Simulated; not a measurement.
# ScF3 (Pm-3m): notebook

The runs below take ScF3 through single point, equation of state, with PBE+D4.

Program: an electronic-structure code. These are calculated values, not measurements. Logs are shortened: lines on timing, memory, paths and dates and some standing lists are left out, and cuts for length are marked.

**1. The structure**

Symmetry: Pm-3m, No. 221, cubic system. The conventional cell has a = 4.012 Å, b = 4.012 Å, c = 4.012 Å, α = 90.00°, β = 90.00°, γ = 90.00°. Sc (site symmetry m-3m) has 6 F at 2.01 Å as nearest neighbours. F (site symmetry 4/mmm) has 2 Sc at 2.01 Å as nearest neighbours.

**2. Single point, PBE+D4, 15.18 Å³/atom (volume scaled by 0.94)**

input.yaml reads:

```yaml
crystal:
  lattice:
    - [3.9305402819, 0.0, 0.0]
    - [0.0, 3.9305402819, 0.0]
    - [0.0, 0.0, 3.9305402819]
  atoms:
    - { symbol: Sc, position: [0.0, 0.0, 0.0] }
    - { symbol: F, position: [0.0, 0.0, 0.5] }
    - { symbol: F, position: [0.0, 0.5, 0.0] }
    - { symbol: F, position: [0.5, 0.0, 0.0] }
hamiltonian:
  xc: pbe
  pseudopotentials: { kind: paw }
  dispersion: d4
kpoints:
  mp_grid: { grid: [7, 7, 7] }
scf:
  occupations: { method: fermi_dirac, width: 0.05 }
output:
  forces: true
  stress: true
  eigenvalues: true
```

Potentials or basis: built-in PAW.

Launch:

```bash
dft run input.yaml --threads 2 --pin off --max-ram 5120MiB --backend cpu --events-out ev --progress --plain --runs-dir out
```

What it wrote:

```text
Warning: RAYON_NUM_THREADS=2 ignored (pool sized by the plan → 2); use --threads N
Engine: dft, aarch64-unknown-linux-gnu
Pseudopotentials: kind: paw
Pseudopotential: Sc, paw, valence charge 11, recommended cutoff 420 eV (normal), Sc.paw
Pseudopotential: F, paw, valence charge 7, recommended cutoff 420 eV (normal), F.paw
Functional definition: PBE
  parameter kappa = 0.804
  parameter beta = 0.06672455060314922
  exchange = pbe_x(kappa = kappa, mu = beta*pi^2/3)
  correlation = pbe_c(beta = beta)
Crystal: 4 atoms, lattice volume = 60.723 Å³
Basis set: ecut = 420 eV, 1213 PW (Γ), exchange–correlation on 54×54×54 points (8 copies of the dense FFT grid, shifted against one another)
Bands: 20, of which v1, the nominal top of the filled ones, is band 16 counted from 1 (15 counted from 0)
Symmetry: 48 space group operations
Space group: Pm-3m (ITA 221), of the structure as read, at distance tolerance 3.9e-5 Å
k-points: 20 of 343
Non-local potential: Sc, projectors of the file, l = 0: 3, l = 1: 2, l = 2: 3, l = 3: 1
Non-local potential: F, projectors of the file, l = 0: 2, l = 1: 2, l = 2: 1
PAW form: soft (Blöchl's): semilocal exchange-correlation on the pseudo side does not see the compensation charge
PAW one-centre angular grid: Sc, 590 points (default); XC on 64 Gauss nodes
PAW one-centre angular grid: F, 110 points (default); XC on 64 Gauss nodes
Initial density: superposition of atomic densities (neutral atoms: chi_scale 0, normalization atom), corrected by the library's trained network
Initial wavefunctions: pseudopotential atomic-orbital guess
Functional: x = pbe(κ = 0.804, μ = 0.2195149727645171), c = pbe(β = 0.06672455060314922)
SCF iter   1: F=—  HF=-4568.697353 eV  |F-HF|=—  |Δ(HF+E_count)|=         —  Δρ=7.46e-4  dr2=2.28e-4  ethr=1.77e-3  ⟨swp⟩=5.3  Hψ=1753  notcnv=0
preconditioner: auto → Resta (q_TF=auto, 2.452 Å⁻¹)  ε∞=3.2  [insulator: Δε(μ)=6.678 eV  Ē_g=17.717 eV  σ=0.050 eV  W_gap=1.00  n_scr=18 (ndim 8)  ℏωp=26.1 eV  f_vac=0.279  D(μ)=0.00/eV (n_scr^D=0)  ε∞_Penn≈3.2]
SCF iter   2: F=—  HF=-4568.697877 eV  |F-HF|=—  |Δ(HF+E_count)|=   5.25e-4  Δρ=4.30e-4  dr2=7.39e-5  ethr=7.11e-7  ⟨swp⟩=2.6  Hψ=883  notcnv=0
SCF iter   3: F=—  HF=-4568.696892 eV  |F-HF|=—  |Δ(HF+E_count)|=   9.85e-4  Δρ=1.60e-4  dr2=1.26e-5  ethr=2.31e-7  ⟨swp⟩=2.0  Hψ=702  notcnv=0
SCF iter   4: F=—  HF=-4568.696891 eV  |F-HF|=—  |Δ(HF+E_count)|=   1.20e-6  Δρ=6.24e-5  dr2=1.82e-6  ethr=3.93e-8  ⟨swp⟩=2.0  Hψ=615  notcnv=0
SCF iter   5: F=—  HF=-4568.696891 eV  |F-HF|=—  |Δ(HF+E_count)|=   1.84e-7  Δρ=2.04e-5  dr2=2.21e-7  ethr=5.69e-9  ⟨swp⟩=2.0  Hψ=585  notcnv=0
SCF iter   6: F=-4568.696890 eV  HF=-4568.696891 eV  |F-HF|=2.61e-8  |Δ(HF+E_count)|=   1.13e-7  Δρ=6.15e-6  dr2=2.03e-8  ethr=3.13e-10  ⟨swp⟩=4.5  Hψ=1332  notcnv=0
SCF 1 converged in 6 iterations: F = -4568.696890 eV  dr2 = 2.03e-8
SCF converged after 6 iterations
Free energy (F): -4568.696890 eV
Harris-Foulkes:  -4568.696891 eV  (|F-HF|=2.61e-8)
Internal energy: -4568.696890 eV  (E = F + TS)
E sigma→0 (E₀):  -4568.696890 eV
Fermi energy:    3.631495 eV
--- Per-component energies (eV) ---
  E_band       = -371.944758
  E_kinetic    = 886.877209
  E_local      = -3320.469401  (includes V_loc(G=0)·N_el)
  E_nonlocal   = 297.859341
  E_hartree    = 1257.624633
  E_xc         = -346.180082
  E_vxc        = -439.174418  (∫ρ·V_xc dr)
  E_paw        = -1556.218422  (= ΣΔE_a)
  E_vpaw       = -312.292713  (= ΣTr[D̂ρ^β])
  E_aug_tail   = 0.006208  (compensation charges beyond the density's cutoff)
  E_ewald      = -1787.761098
  E_disp       = -0.435278  (pairwise vdW)
  E_smearing   = -0.000000  (= −TS)
  E_closure    = -0.000000  (closes the sum)
  Σ components = -4568.696890   (vs F -4568.696890, Δ=0.00e0)
--- Forces (eV/Å), atoms counted from 1 ---
  atom   1  Sc    -0.00000000     0.00000000    -0.00000000
  atom   2  F      0.00000000    -0.00000000     0.00000000
  atom   3  F      0.00000000     0.00000000     0.00000000
  atom   4  F      0.00000000    -0.00000000     0.00000000
  max |Σ_I F_I| component: 2.75e-29 eV/Å
--- Stress (GPa, compression-positive) ---
        9.823172      -0.000000       0.000000
        0.000000       9.823172       0.000000
        0.000000       0.000000       9.823172
  P = ⅓ Tr σ = 9.8232 GPa (98.232 kbar)
--- Band table (eV; the first three rows and the last of 20) ---
  k-point 0: bands = ["-45.2177", "-23.9449", "-23.9449", "-23.9449", "-19.8902", "-19.6260", "-19.6260", "-1.4284", "-1.4284", "-1.4284", "-0.3572", "-0.3572", "-0.3572", "-0.2510", "-0.2510", "-0.2510", "6.9439", "6.9439", "6.9439", "8.3669"]
  k-point 1: bands = ["-45.2164", "-24.0761", "-23.9438", "-23.9438", "-19.8362", "-19.6248", "-19.4504", "-1.6381", "-1.4053", "-1.4053", "-0.5131", "-0.4386", "-0.4386", "-0.3829", "-0.2731", "-0.2731", "6.9524", "7.1305", "7.1305", "8.6404"]
  k-point 2: bands = ["-45.2136", "-24.3355", "-23.9413", "-23.9413", "-19.8046", "-19.6221", "-18.9925", "-2.2520", "-1.3340", "-1.3340", "-0.8712", "-0.6737", "-0.6737", "-0.4404", "-0.2805", "-0.2805", "6.9714", "7.5479", "7.5479", "8.8650"]
  k-point 19: bands = ["-45.1988", "-24.5039", "-24.5029", "-24.5029", "-18.6235", "-18.6103", "-18.6103", "-2.7867", "-2.7867", "-2.7403", "-2.1178", "-2.0970", "-2.0970", "0.2247", "0.2247", "0.2429", "8.6302", "8.6418", "8.6418", "11.7109"]
```

Run time: 1.2 s. Hardware: 2 threads of Arm Neoverse V1, shared host; peak memory 0.31 GiB.

What came out:

```
Free energy            : -4568.6969 eV
Pressure               : 9.8 GPa
Band gap on the k mesh : 6.70 eV, indirect (least direct gap 7.19 eV)
```

Caveat: odd divisions of the mesh miss points on the zone boundary, where band edges often lie, so the gap on the mesh can be too wide; the pressure holds a Pulay correction of +0.6 GPa for the finite cutoff.

**3. Single point, PBE+D4, 15.50 Å³/atom (volume scaled by 0.96)**

input.yaml, as its differences from that of step 2:

```diff
@@ -2,5 +2,5 @@
   lattice:
-    - [3.9305402819, 0.0, 0.0]
-    - [0.0, 3.9305402819, 0.0]
-    - [0.0, 0.0, 3.9305402819]
+    - [3.9582210551, 0.0, 0.0]
+    - [0.0, 3.9582210551, 0.0]
+    - [0.0, 0.0, 3.9582210551]
   atoms:
```

Potentials or basis: built-in PAW.

Launch:

```bash
dft run input.yaml --threads 2 --pin off --max-ram 5120MiB --backend cpu --events-out ev --progress --plain --runs-dir out
```

It took 1.3 s on 2 threads of Arm Neoverse V1, shared host; peak memory 0.31 GiB.

Results (log left out):

| Quantity | Value |
| --- | --- |
| Free energy | -4568.7654 eV |
| Pressure | 7.1 GPa |
| Band gap on the k mesh | 6.59 eV, indirect (least direct gap 7.09 eV) |

Caveat: odd divisions of the mesh miss points on the zone boundary, where band edges often lie, so the gap on the mesh can be too wide; the pressure holds a Pulay correction of +0.5 GPa for the finite cutoff.

**4. Single point, PBE+D4, 15.83 Å³/atom (volume scaled by 0.98)**

input.yaml, as its differences from that of step 3:

```diff
@@ -2,5 +2,5 @@
   lattice:
-    - [3.9582210551, 0.0, 0.0]
-    - [0.0, 3.9582210551, 0.0]
-    - [0.0, 0.0, 3.9582210551]
+    - [3.985519994, 0.0, 0.0]
+    - [0.0, 3.985519994, 0.0]
+    - [0.0, 0.0, 3.985519994]
   atoms:
```

Launch:

```bash
dft run input.yaml --threads 2 --pin off --max-ram 5120MiB --backend cpu --events-out ev --progress --plain --runs-dir out
```

Wall time 1.3 s (2 threads of Arm Neoverse V1, shared host); peak memory 0.31 GiB.

The run converged. Its results:

```
Free energy            : -4568.8129 eV
Pressure               : 4.7 GPa
Band gap on the k mesh : 6.48 eV, indirect (least direct gap 6.98 eV)
```

Caveat: odd divisions of the mesh miss points on the zone boundary, where band edges often lie, so the gap on the mesh can be too wide; the pressure holds a Pulay correction of +0.5 GPa for the finite cutoff.

**5. Single point, PBE+D4, 16.15 Å³/atom**

input.yaml, as its differences from that of step 4:

```diff
@@ -2,5 +2,5 @@
   lattice:
-    - [3.985519994, 0.0, 0.0]
-    - [0.0, 3.985519994, 0.0]
-    - [0.0, 0.0, 3.985519994]
+    - [4.01245, 0.0, 0.0]
+    - [0.0, 4.01245, 0.0]
+    - [0.0, 0.0, 4.01245]
   atoms:
@@ -22 +22,5 @@
   eigenvalues: true
+  write_density: true
+  write_potential: true
+  elf: true
+  volumetric_format: npy
```

Launch:

```bash
dft run input.yaml --threads 2 --pin off --max-ram 5120MiB --backend cpu --events-out ev --progress --plain --runs-dir out
```

It took 1.6 s on 2 threads of Arm Neoverse V1, shared host; peak memory 0.32 GiB.

The run converged. Its results:

```
Free energy            : -4568.8422 eV
Pressure               : 2.5 GPa
Band gap on the k mesh : 6.37 eV, indirect (least direct gap 6.87 eV)
```

Caveat: odd divisions of the mesh miss points on the zone boundary, where band edges often lie, so the gap on the mesh can be too wide; the pressure holds a Pulay correction of +0.5 GPa for the finite cutoff.

**6. Single point, PBE+D4, 16.47 Å³/atom (volume scaled by 1.02)**

input.yaml, as its differences from that of step 5:

```diff
@@ -2,5 +2,5 @@
   lattice:
-    - [4.01245, 0.0, 0.0]
-    - [0.0, 4.01245, 0.0]
-    - [0.0, 0.0, 4.01245]
+    - [4.039023291, 0.0, 0.0]
+    - [0.0, 4.039023291, 0.0]
+    - [0.0, 0.0, 4.039023291]
   atoms:
```

Potentials or basis: built-in PAW.

Launch:

```bash
dft run input.yaml --threads 2 --pin off --max-ram 5120MiB --backend cpu --events-out ev --progress --plain --runs-dir out
```

Run time: 1.4 s. Hardware: 2 threads of Arm Neoverse V1, shared host; peak memory 0.32 GiB.

The run converged. Its results:

```yaml
Free_energy: -4568.8547 eV
Pressure: 0.6 GPa
Band_gap_on_the_k_mesh: 6.27 eV, indirect (least direct gap 6.76 eV)
```

Caveat: odd divisions of the mesh miss points on the zone boundary, where band edges often lie, so the gap on the mesh can be too wide; the pressure holds a Pulay correction of +0.5 GPa for the finite cutoff.

**7. Single point, PBE+D4, 16.80 Å³/atom (volume scaled by 1.04)**

input.yaml, as its differences from that of step 6:

```diff
@@ -2,5 +2,5 @@
   lattice:
-    - [4.039023291, 0.0, 0.0]
-    - [0.0, 4.039023291, 0.0]
-    - [0.0, 0.0, 4.039023291]
+    - [4.0652514499, 0.0, 0.0]
+    - [0.0, 4.0652514499, 0.0]
+    - [0.0, 0.0, 4.0652514499]
   atoms:
```

Launch:

```bash
dft run input.yaml --threads 2 --pin off --max-ram 5120MiB --backend cpu --events-out ev --progress --plain --runs-dir out
```

Run time: 1.4 s. Hardware: 2 threads of Arm Neoverse V1, shared host; peak memory 0.33 GiB.

It converged, with:

| Item | Value |
| --- | --- |
| Free energy | -4568.8524 eV |
| Pressure | -1.2 GPa |
| Band gap on the k mesh | 6.16 eV, indirect (least direct gap 6.65 eV) |

Caveat: odd divisions of the mesh miss points on the zone boundary, where band edges often lie, so the gap on the mesh can be too wide; the pressure holds a Pulay correction of +0.5 GPa for the finite cutoff.

**8. Single point, PBE+D4, 17.12 Å³/atom (volume scaled by 1.06)**

input.yaml, as its differences from that of step 7:

```diff
@@ -2,5 +2,5 @@
   lattice:
-    - [4.0652514499, 0.0, 0.0]
-    - [0.0, 4.0652514499, 0.0]
-    - [0.0, 0.0, 4.0652514499]
+    - [4.0911454693, 0.0, 0.0]
+    - [0.0, 4.0911454693, 0.0]
+    - [0.0, 0.0, 4.0911454693]
   atoms:
@@ -22,5 +22 @@
   eigenvalues: true
-  write_density: true
-  write_potential: true
-  elf: true
-  volumetric_format: npy
```

Launch:

```bash
dft run input.yaml --threads 2 --pin off --max-ram 5120MiB --backend cpu --events-out ev --progress --plain --runs-dir out
```

It took 1.1 s on 2 threads of Arm Neoverse V1, shared host; peak memory 0.32 GiB.

Results (log left out):

| Property | Result |
| --- | --- |
| Free energy | -4568.8361 eV |
| Pressure | -2.8 GPa |
| Band gap on the k mesh | 6.06 eV, indirect (least direct gap 6.54 eV) |

Caveat: odd divisions of the mesh miss points on the zone boundary, where band edges often lie, so the gap on the mesh can be too wide; the pressure holds a Pulay correction of +0.5 GPa for the finite cutoff.

**9. Equation of state, PBE+D4**

Potentials or basis: built-in PAW.

No new run: the results of the series are fitted here.

Results:

```yaml
Equilibrium_volume: 16.58 Å³/atom
Bulk_modulus: 93 GPa
Pressure_derivative_of_the_bulk_modulus: "4.3 (rough: it moves with the points fitted)"
```

Energy against volume, from the lowest point:
```csv
volume (Å³/atom),energy (meV/atom)
15.181,39.46
15.504,22.32
15.827,10.45
16.150,3.14
16.473,0.00
16.796,0.58
17.119,4.65
```

Zero-point motion and thermal expansion aren't in these numbers.
